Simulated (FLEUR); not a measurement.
# CrB2 (P6/mmm) in FLEUR: convergence with Kmax, part 2 of 2

FLEUR MaX-R8.1 (later development tree).

### Step 9. With Kmax 5.5

Input file inp.xml:

```xml
<?xml version="1.0" encoding="UTF-8" standalone="no"?>
<fleurInput fleurInputVersion="0.39">
   <comment>
      CrB2                                                                                                
   </comment>
   <calculationSetup>
      <cutoffs Kmax="5.5" Gmax="16.5" GmaxXC="16.5" numbands="0"/>
      <scfLoop itmax="60" minDistance="0.00001" maxIterBroyd="15" imix="Anderson" alpha="0.05" precondParam="0.0" spinf="2.0" sdNocoIR="T"/>
      <coreElectrons ctail="T" frcor="F" kcrel="0" coretail_lmax="0"/>
      <xcFunctional name="PBEs" relativisticCorrections="F"/>
      <magnetism jspins="2"/>
      <soc l_soc="F" theta="0.0" phi="0.0" spav="F"/>
      <expertModes spex="0" secvar="F"/>
      <geometryOptimization l_f="T" forcealpha="1.0" forcemix="BFGS" epsdisp="0.0005" epsforce="0.0002"/>
      <ldaU l_linMix="F" mixParam="0.05" spinf="1.0"/>
   </calculationSetup>
   <cell>
      <bzIntegration valenceElectrons="20.0" mode="hist" fermiSmearingEnergy="0.00183747">
         <kPointListSelection listName="default-1"/>
         <!-- k-points included here -->
         <xi:include xmlns:xi="http://www.w3.org/2001/XInclude" href="kpts.xml"> </xi:include>
      </bzIntegration>
      <!-- symmetry operations included here -->
      <xi:include xmlns:xi="http://www.w3.org/2001/XInclude" href="sym.xml"> </xi:include>
      <bulkLattice scale="1.0">
         <bravaisMatrix>
            <row-1>    5.6124865900619998     0.0000000000000000     0.0000000000000000</row-1>
            <row-2>   -2.8062432950309999     4.8605559653180119     0.0000000000000000</row-2>
            <row-3>    0.0000000000000000     0.0000000000000000     5.8014592025219995</row-3>
         </bravaisMatrix>
      </bulkLattice>
   </cell>
   <atomSpecies>
      <species name="Chromium (3.001" element="Cr" atomicNumber="24">
         <mtSphere radius="2.5" gridPoints="837" logIncrement="0.015"/>
         <atomicCutoffs lmax="10" lnonsphr="10"/>
         <electronConfig flipSpins="F">
            <coreConfig>(1s1/2) (2s1/2) (2p1/2) (2p3/2)</coreConfig>
            <valenceConfig>(3s1/2) (3p1/2) (3p3/2) (4s1/2) (3d3/2) (3d5/2)</valenceConfig>
            <stateOccupation state="(4s1/2)" spinUp="0.5" spinDown="0.5"/>
            <stateOccupation state="(3d3/2)" spinUp="1.0005" spinDown="0.9995"/>
            <stateOccupation state="(3d5/2)" spinUp="3.0" spinDown="0.0"/>
         </electronConfig>
         <energyParameters s="4" p="4" d="3" f="4"/>
         <lo type="SCLO" l="0" n="3" eDeriv="0"/>
         <lo type="SCLO" l="1" n="3" eDeriv="0"/>
         <lo type="SCLO" l="1" n="3" eDeriv="1"/>
         <lo type="SCLO" l="2" n="3" eDeriv="2"/>
         <lo type="SCLO" l="3" n="4" eDeriv="2"/>
      </species>
      <species name="Boron (B)" element="B" atomicNumber="5">
         <mtSphere radius="1.49" gridPoints="497" logIncrement="0.02"/>
         <atomicCutoffs lmax="8" lnonsphr="8"/>
         <electronConfig flipSpins="F">
            <coreConfig>(1s1/2)</coreConfig>
            <valenceConfig>(2s1/2) (2p1/2) (2p3/2)</valenceConfig>
            <stateOccupation state="(2p1/2)" spinUp="0.166667" spinDown="0.166667"/>
            <stateOccupation state="(2p3/2)" spinUp="0.333333" spinDown="0.333333"/>
         </electronConfig>
         <energyParameters s="2" p="2" d="3" f="4"/>
         <lo type="SCLO" l="0" n="2" eDeriv="2"/>
         <lo type="SCLO" l="1" n="2" eDeriv="2"/>
         <lo type="SCLO" l="2" n="3" eDeriv="2"/>
      </species>
   </atomSpecies>
   <atomGroups>
      <atomGroup species="Chromium (3.001">
         <relPos label="                   1">.0000000000 .0000000000 .0000000000</relPos>
         <force calculate="T" relaxXYZ="TTT"/>
      </atomGroup>
      <atomGroup species="Boron (B)">
         <relPos label="                   2">-1.000/3.000 1.000/3.000 1.000/2.000</relPos>
         <relPos label="                   3">1.000/3.000 -1.000/3.000 1.000/2.000</relPos>
         <force calculate="T" relaxXYZ="TTT"/>
      </atomGroup>
   </atomGroups>
   <output dos="F" band="F" slice="F">
      <checks vchk="F" cdinf="F"/>
      <bandDOS minEnergy="-.5*Htr" maxEnergy="0.5*Htr" sigma="0.015" storeEVData="T"/>
      <vacuumDOS vacdos="F" integ="F" star="F" nstars="0" locx1="0.0" locy1="0.0" locx2="0.0" locy2="0.0" nstm="0" tworkf="0.0"/>
      <unfoldingBand unfoldBand="F" supercellX="1" supercellY="1" supercellZ="1"/>
      <plotting iplot="0" polar="F">
         <plot TwoD="T" vec1="  1.0  0.0  0.0" vec2="  0.0  1.0  0.0" vec3="  0.0  0.0  1.0" zero="  0.0  0.0  0.0" file="plot"/>
      </plotting>
      <chargeDensitySlicing numkpt="0" minEigenval="0.0" maxEigenval="0.0" nnne="0" pallst="F"/>
      <specialOutput eonly="F"/>
      <moessbauerParams electricFieldGradient="T" isomerShift="T" coreHyperfine="T" valenceHyperfine="T"/>
      <magneticCircularDichroism mcd="F" energyLo="-10.0" energyUp="0.0"/>
   </output>
  <!-- We include the file relax.xml here to enable relaxations (see documentation) -->
  <xi:include xmlns:xi="http://www.w3.org/2001/XInclude" href="relax.xml"> <xi:fallback/> </xi:include>
</fleurInput>
```

Input file crystal.txt:

```
CrB2
&input cartesian=F /
2.9700000000  0.0000000000  0.0000000000
-1.4850000000  2.5720954492  0.0000000000
0.0000000000  0.0000000000  3.0700000000
1.8897261246
1.0 1.0 1.0

3
24 0.0000000000  0.0000000000  0.0000000000 : 3.001
5 0.6666666667  0.3333333333  0.5000000000
5 0.3333333333  0.6666666667  0.5000000000

&kpt div1=8 div2=8 div3=7 gamma=T /
```

Potentials or basis: all-electron, FLAPW.

Run with:

```console
inpgen -f crystal.txt -profile fastHighL
# inp.xml edited to the form shown
fleur_MPI
```

Run time: 6.2 min. Hardware: 1 thread of Arm Neoverse V2, shared host; peak memory 0.09 GiB.

What came out:

| Item | Value |
| --- | --- |
| Free energy | -29914.6812 eV |
| Band gap on the k mesh | none (metal or under the smearing width) |
| Net moment | 1.06 μB per cell |
| Site moments | Cr +1.08; B -0.01 μB |
| Valence electrons inside the program's atomic spheres | Cr 13.46; B 1.37 (radii Cr 2.5, B 1.49 bohr) |

### Step 10. Summary

```tsv
Kmax	energy less the tightest run, at zero smearing (meV/atom)	largest site moment (μB)	SCF cycles	CPU time (s)	peak memory (GiB)
2.6	705.65	1.20	38	190	0.08
3	256.78	1.06	38	150	0.09
3.4	75.32	1.08	38	160	0.09
3.8	21.99	1.07	40	190	0.09
4.2	6.71	1.08	38	250	0.09
4.6	1.98	1.08	37	230	0.09
5	0.55	1.08	37	320	0.09
5.5	0.00	1.08	36	370	0.09
```

Against the tightest run, the energy stays within 1 meV/atom from 5 on; the largest site moment stays within 0.02 μB from 3.4 on. The tightest run that finished is the yardstick and may itself not be fully converged.

Caveats: a cell with one magnetic atom can't hold antiferromagnetic order, which such compounds often take.
